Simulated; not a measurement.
# CaCl2 (Hydrophilite) (Pnnm) in the unnamed code: settings compared

The runs below take CaCl2 (Hydrophilite) through band structure, with HSE06, PBE0.

All numbers are computed with the unnamed code; they aren't measurements. Logs are shortened: lines on timing, memory, paths and dates and some standing lists are left out, and cuts for length are marked.

## Step 1: The crystal as given

Symmetry: Pnnm, No. 58, orthorhombic system. The conventional cell has a = 6.240 Å, b = 6.430 Å, c = 4.200 Å, α = 90.00°, β = 90.00°, γ = 90.00°. Around Ca (site symmetry 2/m) lie 6 Cl at 2.70 to 2.77 Å. Cl (site symmetry m) is surrounded by 3 Ca at 2.70 to 2.77 Å.

## Step 2: Band structure, HSE06

Contents of input:

```
crystal:
  lattice:
    - [6.24, 0.0, 0.0]
    - [0.0, 6.43, 0.0]
    - [0.0, 0.0, 4.2]
  atoms:
    - { symbol: Ca, position: [0.5, 0.5, 0.5] }
    - { symbol: Ca, position: [0.0, 0.0, 0.0] }
    - { symbol: Cl, position: [0.225, 0.825, 0.5] }
    - { symbol: Cl, position: [0.775, 0.175, 0.5] }
    - { symbol: Cl, position: [0.725, 0.675, 0.0] }
    - { symbol: Cl, position: [0.275, 0.325, 0.0] }
hamiltonian:
  xc: hse06
  pseudopotentials: { kind: paw }
kpoints:
  mp_grid: { grid: [4, 4, 4] }
  band_path:
    path:
      - [[0.0, 0.0, 0.0], [0.0, 0.0, 0.5], [0.5, 0.0, 0.5], [0.5, 0.0, 0.0], [0.0, 0.0, 0.0], [0.0, 0.5, 0.0], [0.0, 0.5, 0.5], [0.5, 0.5, 0.5], [0.5, 0.5, 0.0], [0.0, 0.5, 0.0]]
      - [[0.5, 0.0, 0.0], [0.5, 0.5, 0.0]]
      - [[0.0, 0.5, 0.5], [0.0, 0.0, 0.5]]
      - [[0.5, 0.0, 0.5], [0.5, 0.5, 0.5]]
    npoints: 4
scf:
  occupations: { method: fermi_dirac, width: 0.05 }
  n_extra_bands: 15
output:
  forces: true
  stress: true
  eigenvalues: true
  fatbands: false
```

Potentials or basis: unnamed-code PAW.

Standard output:

```text
Warning: output.stress: scf.convergence.dr2_threshold = 1e-7 eV (the SCF's general default) is looser than the 6e-10 eV advised for a printed stress (1e-10 eV for each atom of the cell: 6). What an SCF threshold leaves in a stress goes as its square root, and in the free energy as the threshold itself, and one threshold admits the most on a small cell: of the crystals measured, under no hybrid functional and no lock of the moments, on runs that ended without the residual-converged pass, on stresses that held no estimate of that error, the worst erred by over 100 MPa in a component at 1e-7 eV an atom and by under 5 at 1e-10. Set scf.convergence.dr2_threshold to 6e-10 eV or tighter. The threshold is an SCF's pass mark: one that does not reach it within its budget of iterations ends unconverged, or closes short of it on a stop that the run arms, and scf.convergence.dr2_threshold's page says what that costs each kind of run
Warning: output.stress: scf.exx.energy_threshold = 1e-6 eV is looser than the 6e-8 eV advised for a stress under a hybrid functional (1e-8 eV for each atom of the cell: 6). Every SCF of the exchange loop can meet its threshold on dr2 while the loop round them stops early: no threshold on dr2 bounds what that leaves in the stress. Set scf.exx.energy_threshold to 6e-8 eV or tighter. The threshold is the loop's pass mark: a loop that does not reach it within its budget of cycles ends unconverged, and scf.exx.energy_threshold's page has the law
scf.n_extra_bands = 15 over 24 filled bands (N_el = 48.0): the run solves 39 bands
GPUs: using 1 of 1 available (devices: 1).
Engine: dft, x86_64-unknown-linux-gnu
Pseudopotentials: kind: paw
Pseudopotential: Ca, paw, valence charge 10, recommended cutoff 420 eV (normal), Ca.paw
Pseudopotential: Cl, paw, valence charge 7, recommended cutoff 420 eV (normal), Cl.paw
Functional definition: HSE06
  parameter a = 0.25
  parameter omega = 0.11/bohr
  exchange = pbe_x - a*pbe_x_sr(omega) + a*exact_x_sr(omega)
  correlation = pbe_c
device memory: the entry about to start is reckoned to put 1.9 GiB on a device that reports 60.5 GiB free (of which the cap on the GPU budget leaves the run 18.0 GiB)
GPU FFT provider: cuFFT
GPU libraries: cuBLAS 13.8.2, cuFFT 12.4.0, cuSOLVER 12.3.4
Crystal: 6 atoms, lattice volume = 168.517 Å³
Basis set: ecut = 420 eV, 3295 PW (Γ), exchange–correlation on 90×90×60 points (8 copies of the dense FFT grid, shifted against one another)
Bands: 39, of which v1, the nominal top of the filled ones, is band 24 counted from 1 (23 counted from 0)
Symmetry: 8 space group operations
Space group: Pnnm (ITA 58), of the structure as read, at distance tolerance 5.5e-5 Å
k-points: 27 of 64
Non-local potential: Ca, projectors of the file, l = 0: 3, l = 1: 2, l = 2: 2
Non-local potential: Cl, projectors of the file, l = 0: 2, l = 1: 2, l = 2: 2
PAW form: soft (Blöchl's): semilocal exchange-correlation on the pseudo side does not see the compensation charge
PAW frozen core: Ca, regenerated for the run's functional, and the local potential with it (the file was generated under x = pbe(κ = 0.804, μ = 0.2195149727645171), c = pbe(β = 0.06672455060314922))
PAW frozen core: Cl, regenerated for the run's functional, and the local potential with it (the file was generated under x = pbe(κ = 0.804, μ = 0.2195149727645171), c = pbe(β = 0.06672455060314922))
PAW one-centre angular grid: Ca, 110 points (default); XC on 64 Gauss nodes
PAW one-centre angular grid: Cl, 110 points (default); XC on 64 Gauss nodes
Initial density: superposition of atomic densities (neutral atoms: chi_scale 0, normalization atom), corrected by the library's trained network
Initial wavefunctions: pseudopotential atomic-orbital guess
GPU buffer pool allocated for 60750 grid points (all kernels)
GPU transforms: local potential and band sums: pruned to the plane-wave sphere, on 45×45×30
Functional: x = pbe(κ = 0.804, μ = 0.2195149727645171), c = pbe(β = 0.06672455060314922), warm-up for x = pbe(κ = 0.804, μ = 0.2195149727645171) + 0.25 (exact − pbe) at short range (hse, ω = 0.20786987370883472 Å⁻¹), c = pbe(β = 0.06672455060314922); HSE06 as pw.x's `hse` composes it (authors' and Libxc's form: `xc: wpbeh`)
SCF iter   1: F=—  HF=-7966.162347 eV  |F-HF|=—  |Δ(HF+E_count)|=         —  Δρ=7.95e-4  dr2=1.27e-3  ethr=1.77e-3  ⟨swp⟩=2.0  Hψ=8374  notcnv=0
preconditioner: auto → none  [insulator: Δε(μ)=5.374 eV  Ē_g=15.889 eV  σ=0.050 eV  W_gap=1.00  n_scr=34 (ndim 8)  ℏωp=19.0 eV  f_vac=0.075  D(μ)=0.00/eV (n_scr^D=0)]
iter 2 solved again at ethr=1.69e-7 eV; its pass at ethr=2.65e-6 eV (dr2=8.13e-5 eV) is discarded
SCF iter   2: F=-7966.162210 eV  HF=-7966.162120 eV  |F-HF|=8.94e-5  |Δ(HF+E_count)|=   2.27e-4  Δρ=2.87e-4  dr2=8.08e-5  ethr=1.69e-7  ⟨swp⟩=2.4  Hψ=3964  notcnv=0  defer=1
SCF 1 stopped early in 2 iterations: F = -7966.162210 eV  dr2 = 8.08e-5
device memory: the entry about to start is reckoned to put 2.4 GiB (of the 2.6 GiB reckoned in all, the device holds 0.2 GiB already) on a device that reports 60.8 GiB free (of which the cap on the GPU budget leaves the run 17.8 GiB)
GPU FFT provider: cuFFT
[... 16 lines left out ...]
  Residual-converged pass: ⟨swp⟩=3.0  Hψ=2280  notcnv=0  max |occ|·‖R‖ = 6.1e-6 eV (tolerance 6.7e-6 eV)  dr2=8.98e-7  dr2_onsite=7.30e-9  max |Δocc| = 0.0e0
hybrid outer 1: dexx = +8.405e-3 eV, tail = 1.30e-5 eV
GPU FFT provider: cuFFT
GPU libraries: cuBLAS 13.8.2, cuFFT 12.4.0, cuSOLVER 12.3.4
GPU buffer pool allocated for 60750 grid points (all kernels)
GPU transforms: local potential and band sums: pruned to the plane-wave sphere, on 45×45×30
Exchange kernel: α = 0.2500, screened, ω = 0.2079 Å⁻¹, Wigner–Seitz truncation, v(0) = 1044.1058 eV·Å³, q-mesh 4×4×4, nearest image of the exchange supercell L = 16.80 Å, pair-density grid 30×32×24, without the augmentation charges, whose exchange is taken in its separable form by FFT convolution over the k-point mesh (sized by the pseudopotential files, 45×45×30 at the most), smooth part of the exact exchange by density-matrix convolution in up to 5.33 GiB of GPU memory as planned if the GPU has room (build and FFT work areas not counted)
Frozen-core exchange: fock
SCF iter   1: F=—  HF=-7970.946050 eV  |F-HF|=—  |Δ(HF+E_count)|=         —  Δρ=2.55e-5  dr2=3.15e-7  ethr=1.35e-7  ⟨swp⟩=6.7  Hψ=2908  notcnv=0
preconditioner: auto → none  [insulator: Δε(μ)=6.972 eV  Ē_g=13.772 eV  σ=0.050 eV  W_gap=1.00  n_scr=34 (ndim 8)  ℏωp=16.2 eV  f_vac=0.080  D(μ)=0.00/eV (n_scr^D=0)]
SCF iter   2: F=—  HF=-7970.946049 eV  |F-HF|=—  |Δ(HF+E_count)|=   4.52e-8  Δρ=1.25e-5  dr2=7.82e-8  ethr=6.21e-10  ⟨swp⟩=3.2  Hψ=2253  notcnv=0
SCF iter   3: F=—  HF=-7970.946049 eV  |F-HF|=—  |Δ(HF+E_count)|=   4.16e-9  Δρ=1.53e-6  dr2=4.27e-8  ethr=1.27e-10  ⟨swp⟩=3.2  Hψ=1972  notcnv=0
SCF iter   4: F=—  HF=-7970.946050 eV  |F-HF|=—  |Δ(HF+E_count)|=   7.89e-7  Δρ=1.68e-6  dr2=4.06e-8  ethr=6.04e-12  ⟨swp⟩=6.2  Hψ=4064  notcnv=0  defer=12
SCF iter   5: F=-7970.946050 eV  HF=-7970.946050 eV  |F-HF|=4.18e-11  |Δ(HF+E_count)|=   1.04e-7  Δρ=2.80e-7  dr2=7.73e-11  ethr=6.04e-12  ⟨swp⟩=4.3  Hψ=1862  notcnv=0  defer=48
SCF 3 converged in 5 iterations: F = -7970.946050 eV  dr2 = 7.73e-11
  Residual-converged pass: ⟨swp⟩=3.0  Hψ=1950  notcnv=0  max |occ|·‖R‖ = 7.6e-7 eV (tolerance 7.7e-7 eV)  dr2=7.70e-11  dr2_onsite=8.11e-12  max |Δocc| = 0.0e0
hybrid outer 2: dexx = +1.963e-7 eV, tail = 4.28e-9 eV, Δε = 1.35e-3 eV (about 2.56e-5 eV left of the loop's levels), ΔF = 8.84e-4 eV/Å (tail 2.15e-4)
device memory: the entry about to start is reckoned to put 1.2 GiB on a device that reports 40.7 GiB free (of which the cap on the GPU budget leaves the run 18.0 GiB)
NSCF: frozen V_eff on 52 k-points, pencils in batches of 32, up to order 172
hybrid SCF converged: 2 outer / 11 inner (+2 warm-up), last move |dexx| = 1.96e-7 eV, tail = 4.28e-9 eV
Stability not checked: this state was not tested for a lower state beside it, because the functional holds exact exchange (a hybrid, or Hartree-Fock), whose exchange loop this test does not read (fock_operator; see scf.lower_state_search)
Free energy (F): -7970.946050 eV
Frozen-core exchange: fock
Harris-Foulkes:  -7970.946050 eV  (|F-HF|=4.18e-11)
Internal energy: -7970.946050 eV  (E = F + TS)
E sigma→0 (E₀):  -7970.946050 eV
Fermi energy:    4.247058 eV
--- Per-component energies (eV) ---
  E_band       = -515.999163
  E_kinetic    = 1201.858902
  E_local      = -2787.582704  (includes V_loc(G=0)·N_el)
  E_nonlocal   = 239.196236
  E_hartree    = 930.651140
  E_xc         = -565.186792
  E_vxc        = -662.903206  (∫ρ·V_xc dr)
  E_exx        = -118.985635  (= α·E_x^exact, valence–valence)
  E_paw        = -4380.189397  (= ΣΔE_a)
  E_vpaw       = -129.899528  (= ΣTr[D̂ρ^β])
  E_aug_tail   = 0.000346  (compensation charges beyond the density's cutoff)
  E_ewald      = -2489.959095
  E_core_change = -0.749051  (= ΣΔE_core)
  E_smearing   = -0.000000  (= −TS)
  E_closure    = -0.000001  (closes the sum)
  Σ components = -7970.946050   (vs F -7970.946050, Δ=0.00e0)
--- Forces (eV/Å), atoms counted from 1 ---
  atom   1  Ca    -0.00000000     0.00000000     0.00000000
  atom   2  Ca     0.00000000     0.00000000     0.00000000
  atom   3  Cl    -0.12865715     0.13106282     0.00000000
  atom   4  Cl     0.12865715    -0.13106282     0.00000000
  atom   5  Cl    -0.12865715    -0.13106282     0.00000000
  atom   6  Cl     0.12865715     0.13106282     0.00000000
  max |Σ_I F_I| component: 5.55e-17 eV/Å
--- Stress (GPa, compression-positive) ---
        0.606853       0.000000       0.000000
        0.000000       0.912250       0.000000
        0.000000       0.000000      -0.090313
  P = ⅓ Tr σ = 0.4763 GPa (4.763 kbar)
--- Band table (eV; the first three rows and the last of 27) ---
  k-point 0: bands = ["-40.3374", "-40.3359", "-19.9476", "-19.9459", "-19.8875", "-19.8866", "-19.8698", "-19.8606", "-13.5097", "-13.0766", "-12.9470", "-12.9340", "-2.0930", "-1.0756", "-1.0619", "-0.7289", "-0.4815", "-0.4497", "-0.4119", "-0.4097", "0.3318", "0.6073", "0.6217", "0.7501", "7.7219", "7.7312", "8.4481", "8.8203", "8.9868", "9.0095", "9.5035", "9.7828", "10.0891", "10.2309", "10.9017", "10.9123", "11.7315", "12.2751", "12.8754"]
  k-point 1: bands = ["-40.3359", "-40.3348", "-19.9310", "-19.9286", "-19.9165", "-19.9108", "-19.8863", "-19.8844", "-13.3525", "-13.0410", "-12.9790", "-12.9698", "-1.8043", "-1.0277", "-0.8757", "-0.8495", "-0.7794", "-0.6449", "-0.3522", "-0.2843", "-0.2320", "0.3857", "0.4096", "0.5148", "8.4231", "8.6541", "8.7072", "8.8073", "8.8706", "9.0378", "9.6096", "10.0998", "10.5032", "10.5249", "10.9069", "11.5743", "11.8367", "12.1484", "12.9820"]
  k-point 2: bands = ["-40.3340", "-40.3340", "-19.9611", "-19.9611", "-19.9122", "-19.9122", "-19.8841", "-19.8841", "-13.1001", "-13.1001", "-13.0087", "-13.0087", "-1.2451", "-1.2451", "-1.0650", "-1.0650", "-0.7213", "-0.7213", "-0.3098", "-0.3098", "-0.1246", "-0.1246", "0.1961", "0.1961", "8.9337", "8.9337", "8.9356", "8.9356", "9.2426", "9.2426", "10.1040", "10.1040", "10.5190", "10.5190", "11.6613", "11.6613", "12.1440", "12.1440", "12.8959"]
  k-point 26: bands = ["-40.3340", "-40.3340", "-19.9609", "-19.9609", "-19.9127", "-19.9127", "-19.8843", "-19.8843", "-13.0639", "-13.0639", "-13.0419", "-13.0419", "-1.7171", "-1.7171", "-1.2548", "-1.2548", "-0.4846", "-0.4846", "-0.2955", "-0.2955", "0.3230", "0.3230", "0.4505", "0.4505", "8.7462", "8.7462", "8.7532", "8.7532", "9.5779", "9.5779", "10.0218", "10.0218", "10.1116", "10.1116", "10.9072", "10.9072", "10.9426", "10.9426", "13.4258"]
```

It took 89 s on 1 × NVIDIA H100 80GB HBM3 with 2 threads of AMD EPYC 7R13 (Zen 3), shared host; peak memory 3 GiB.

What came out:

```
Free energy             : -7970.9460 eV
Pressure                : 0.5 GPa
Largest force           : 0.184 eV/Å
Band gap on the k mesh  : 6.97 eV, direct
Band gap along the path : 6.97 eV, direct
```

Forces in eV/Å, atoms in the order of the input:
```
Ca   0.000  0.000  0.000
Ca   0.000  0.000  0.000
Cl  -0.129  0.131  0.000
Cl   0.129 -0.131  0.000
Cl  -0.129 -0.131  0.000
Cl   0.129  0.131  0.000
```

Stress tensor (GPa, compression positive):
```
 0.61  0.00  0.00
 0.00  0.91  0.00
 0.00  0.00 -0.09
```

Levels at the corners of the path, in eV from the valence-band top:
```csv
point,band 22,band 23,band 24,band 25,band 26,band 27
Γ,-0.14,-0.13,0.00,6.97,6.98,7.70
X,-0.87,-0.55,-0.55,8.18,8.18,8.19
S,-0.74,-0.34,-0.34,7.57,7.57,8.49
Y,-0.75,-0.16,-0.16,7.51,7.51,8.42
Γ,-0.14,-0.13,0.00,6.97,6.98,7.70
Z,-0.78,-0.27,-0.27,7.44,7.44,8.32
U,-0.56,-0.48,-0.48,7.26,7.26,8.44
R,-0.43,-0.30,-0.30,8.00,8.00,8.00
T,-0.62,-0.57,-0.57,7.39,7.39,8.24
Z,-0.78,-0.27,-0.27,7.44,7.44,8.32
Y,-0.75,-0.16,-0.16,7.51,7.51,8.42
T,-0.62,-0.57,-0.57,7.39,7.39,8.24
U,-0.56,-0.48,-0.48,7.26,7.26,8.44
X,-0.87,-0.55,-0.55,8.18,8.18,8.19
S,-0.74,-0.34,-0.34,7.57,7.57,8.49
R,-0.43,-0.30,-0.30,8.00,8.00,8.00
```

Caveat: the PAW data sets come from PBE, with cores solved anew for the run's functional, which leaves a small shift of forces and pressure; the thresholds are loose for stress.

## Step 3: Band structure, PBE0

input: that of step 2 with these lines changed.

```diff
@@ -13,3 +13,3 @@
 hamiltonian:
-  xc: hse06
+  xc: pbe0
   pseudopotentials: { kind: paw }
@@ -32 +32,5 @@
   fatbands: false
+  write_density: true
+  write_potential: true
+  elf: true
+  volumetric_format: npy
```

Potentials or basis: unnamed-code PAW.

Standard output:

```text
Warning: output.stress: scf.convergence.dr2_threshold = 1e-7 eV (the SCF's general default) is looser than the 6e-10 eV advised for a printed stress (1e-10 eV for each atom of the cell: 6). What an SCF threshold leaves in a stress goes as its square root, and in the free energy as the threshold itself, and one threshold admits the most on a small cell: of the crystals measured, under no hybrid functional and no lock of the moments, on runs that ended without the residual-converged pass, on stresses that held no estimate of that error, the worst erred by over 100 MPa in a component at 1e-7 eV an atom and by under 5 at 1e-10. Set scf.convergence.dr2_threshold to 6e-10 eV or tighter. The threshold is an SCF's pass mark: one that does not reach it within its budget of iterations ends unconverged, or closes short of it on a stop that the run arms, and scf.convergence.dr2_threshold's page says what that costs each kind of run
Warning: output.stress: scf.exx.energy_threshold = 1e-6 eV is looser than the 6e-8 eV advised for a stress under a hybrid functional (1e-8 eV for each atom of the cell: 6). Every SCF of the exchange loop can meet its threshold on dr2 while the loop round them stops early: no threshold on dr2 bounds what that leaves in the stress. Set scf.exx.energy_threshold to 6e-8 eV or tighter. The threshold is the loop's pass mark: a loop that does not reach it within its budget of cycles ends unconverged, and scf.exx.energy_threshold's page has the law
scf.n_extra_bands = 15 over 24 filled bands (N_el = 48.0): the run solves 39 bands
GPUs: using 1 of 1 available (devices: 1).
[... 1 set-up line as earlier in the session ...]
[... 109 lines left out ...]
        0.000000       0.000000      -0.142521
  P = ⅓ Tr σ = 0.4239 GPa (4.239 kbar)
--- Band table (eV; the first three rows and the last of 27) ---
  k-point 0: bands = ["-40.7743", "-40.7729", "-20.3749", "-20.3732", "-20.3146", "-20.3137", "-20.2969", "-20.2877", "-13.9421", "-13.5071", "-13.3769", "-13.3639", "-2.5211", "-1.5019", "-1.4750", "-1.1427", "-0.8889", "-0.8580", "-0.8198", "-0.8185", "-0.0628", "0.2126", "0.2275", "0.3489", "8.0611", "8.0966", "8.8176", "9.1971", "9.3672", "9.3884", "9.8814", "10.1306", "10.4404", "10.6211", "11.2936", "11.3043", "12.1253", "12.6463", "13.2491"]
  k-point 1: bands = ["-40.7728", "-40.7718", "-20.3583", "-20.3559", "-20.3438", "-20.3381", "-20.3134", "-20.3115", "-13.7842", "-13.4713", "-13.4091", "-13.3999", "-2.2284", "-1.4401", "-1.2928", "-1.2650", "-1.1997", "-1.0576", "-0.7595", "-0.6907", "-0.6365", "-0.0155", "0.0100", "0.1107", "8.7947", "9.0248", "9.0830", "9.1800", "9.2213", "9.4119", "9.9940", "10.4845", "10.8872", "10.9086", "11.2898", "11.9438", "12.2068", "12.5232", "13.3592"]
  k-point 2: bands = ["-40.7710", "-40.7710", "-20.3886", "-20.3886", "-20.3395", "-20.3395", "-20.3112", "-20.3112", "-13.5305", "-13.5305", "-13.4389", "-13.4389", "-1.6614", "-1.6614", "-1.4844", "-1.4844", "-1.1361", "-1.1361", "-0.7137", "-0.7137", "-0.5376", "-0.5376", "-0.2112", "-0.2112", "9.3117", "9.3117", "9.3120", "9.3120", "9.6145", "9.6145", "10.4866", "10.4866", "10.9065", "10.9065", "12.0329", "12.0329", "12.5160", "12.5160", "13.2632"]
  k-point 26: bands = ["-40.7710", "-40.7710", "-20.3884", "-20.3884", "-20.3401", "-20.3401", "-20.3114", "-20.3114", "-13.4942", "-13.4942", "-13.4723", "-13.4723", "-2.1421", "-2.1421", "-1.6794", "-1.6794", "-0.8920", "-0.8920", "-0.6985", "-0.6985", "-0.0817", "-0.0817", "0.0499", "0.0499", "9.1193", "9.1193", "9.1287", "9.1287", "9.9550", "9.9550", "10.3847", "10.3847", "10.4854", "10.4854", "11.2843", "11.2843", "11.3215", "11.3215", "13.7907"]
```

bands.tsv:

```text
[... 78 lines left out ...]
6.960169	-44.992582	-44.992582	-24.609994	-24.609994	-24.561691	-24.561691	-24.532997	-24.532997	-17.715804	-17.715804	-17.693901	-17.693901	-6.363756	-6.363756	-5.900985	-5.900985	-5.113658	-5.113658	-4.920095	-4.920095	-4.303317	-4.303317	-4.171743	-4.171743	4.897698	4.897698	4.907082	4.907082	5.733368	5.733368	6.163055	6.163055	6.263765	6.263765	7.062682	7.062682	7.099852	7.099852	9.569081
```

Run time: 72 s. Hardware: 1 × NVIDIA H100 80GB HBM3 with 2 threads of AMD EPYC 7R13 (Zen 3), shared host; peak memory 2.8 GiB.

Results:

| Item | Value |
| --- | --- |
| Free energy | -7972.2843 eV |
| Pressure | 0.4 GPa |
| Largest force | 0.185 eV/Å |
| Band gap on the k mesh | 7.71 eV, direct |
| Band gap along the path | 7.71 eV, direct |

Forces on the atoms (eV/Å):
```
Ca   0.000  0.000  0.000
Ca   0.000  0.000  0.000
Cl  -0.130  0.131  0.000
Cl   0.130 -0.131  0.000
Cl  -0.130 -0.131  0.000
Cl   0.130  0.131  0.000
```

Levels at the corners of the path, in eV from the valence-band top:
| point | band 22 | band 23 | band 24 | band 25 | band 26 | band 27 |
| --- | --- | --- | --- | --- | --- | --- |
| Γ | -0.14 | -0.12 | 0.00 | 7.71 | 7.75 | 8.47 |
| X | -0.89 | -0.56 | -0.56 | 8.96 | 8.96 | 8.96 |
| S | -0.75 | -0.34 | -0.34 | 8.34 | 8.34 | 9.27 |
| Y | -0.75 | -0.16 | -0.16 | 8.28 | 8.28 | 9.18 |
| Γ | -0.14 | -0.12 | 0.00 | 7.71 | 7.75 | 8.47 |
| Z | -0.78 | -0.27 | -0.27 | 8.21 | 8.21 | 9.09 |
| U | -0.56 | -0.49 | -0.49 | 8.03 | 8.03 | 9.22 |
| R | -0.43 | -0.30 | -0.30 | 8.77 | 8.77 | 8.78 |
| T | -0.62 | -0.58 | -0.58 | 8.16 | 8.16 | 9.02 |
| Z | -0.78 | -0.27 | -0.27 | 8.21 | 8.21 | 9.09 |
| Y | -0.75 | -0.16 | -0.16 | 8.28 | 8.28 | 9.18 |
| T | -0.62 | -0.58 | -0.58 | 8.16 | 8.16 | 9.02 |
| U | -0.56 | -0.49 | -0.49 | 8.03 | 8.03 | 9.22 |
| X | -0.89 | -0.56 | -0.56 | 8.96 | 8.96 | 8.96 |
| S | -0.75 | -0.34 | -0.34 | 8.34 | 8.34 | 9.27 |
| R | -0.43 | -0.30 | -0.30 | 8.77 | 8.77 | 8.78 |

Caveat: the PAW data sets come from PBE, with cores solved anew for the run's functional, which leaves a small shift of forces and pressure; the thresholds are loose for stress.
